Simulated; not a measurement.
## What moves the field gradients of NbPO5?

Cell of run 1: a structure deposited in the COD (listed for 548 K), atoms as given.

```cif
data_NbPO5
_symmetry_space_group_name_H-M 'P4/nmm:1'
_symmetry_Int_Tables_number 129
_cell_length_a 6.4038
_cell_length_b 6.4038
_cell_length_c 4.1249
_cell_angle_alpha 90.000
_cell_angle_beta 90.000
_cell_angle_gamma 90.000
loop_
_atom_site_label
_atom_site_type_symbol
_atom_site_symmetry_multiplicity
_atom_site_Wyckoff_symbol
_atom_site_fract_x
_atom_site_fract_y
_atom_site_fract_z
Nb Nb 2 c 0.5000 0.0000 0.7819
P P 2 b 0.5000 0.5000 0.5000
O5 O 2 c 0.5000 0.0000 0.2036
O7 O 8 i 0.0000 0.1946 0.2877
```

One atom of each set is listed.

Relaxed positions (PBE, cell held):

Nb (0.5000, 0.0000, 0.7878)
P (0.5000, 0.5000, 0.5000)
O5 (0.5000, 0.0000, 0.2159)
O7 (0.0000, 0.1941, 0.2816)

All runs are DFT with the program (plane waves and PAW, scalar-relativistic unless spin–orbit coupling is named, Γ-centred meshes, Fermi–Dirac smearing where given) in this cell.

Run 1: PBE, atoms as given; 420 eV, 3×3×5 k-points, smearing 0.02 eV.
Run 2: PBE, atoms relaxed; 420 eV, 3×3×5 k-points, smearing 0.02 eV.
Run 3: r2SCAN, at the relaxed atoms; 500 eV, 3×3×5 k-points, smearing 0.02 eV.

```json
{"run": "1", "Nb V_zz (η)": "1.97 (0.00)", "P V_zz (η)": "1.26 (0.00)", "O5 V_zz (η)": "-0.67 (0.00)", "O7 V_zz (η)": "9.62 (0.01)"}
```

The results of the other runs, out of order. V_zz in 10²¹ V/m².

| result | Nb V_zz (η) | P V_zz (η) | O5 V_zz (η) | O7 V_zz (η) |
| --- | --- | --- | --- | --- |
| A | 1.24 (0.00) | 0.96 (0.00) | -0.36 (0.00) | 9.90 (0.00) |
| B | 2.02 (0.00) | 0.92 (0.00) | -0.23 (0.00) | 10.08 (0.00) |

**Question.** Which result belongs to which run?

**Answer.** A is run 2, B is run 3. Taken one at a time, the functional (r2SCAN with its higher cutoff) moves the tensors on these sites by up to 0.78 (largest principal value of the change, on Nb), the positions of the atoms (as given or relaxed) by 0.74 (Nb).

Without spin–orbit coupling (the program notes it for Nb) the gradients can shift by some per cent, and by up to a factor of two, as the program warns. In runs 1, 3 the atoms aren't at the calculated equilibrium (largest force 0.86, 0.47 eV/Å). The cell isn't the equilibrium one in run 1 (calculated pressure 9 GPa), and the entry's cell may itself be off.

Time and hardware: 3 timed runs behind this (inputs of 14 atoms) took 14 to 35 s of wall time each, on one thread of Arm Neoverse V2. Launch command: `dft run input.yaml --threads 1 --pin off --max-ram 2560MiB --backend cpu --events-out ev --progress --plain --runs-dir out`. The hosts were shared with other jobs. The program was a development build.
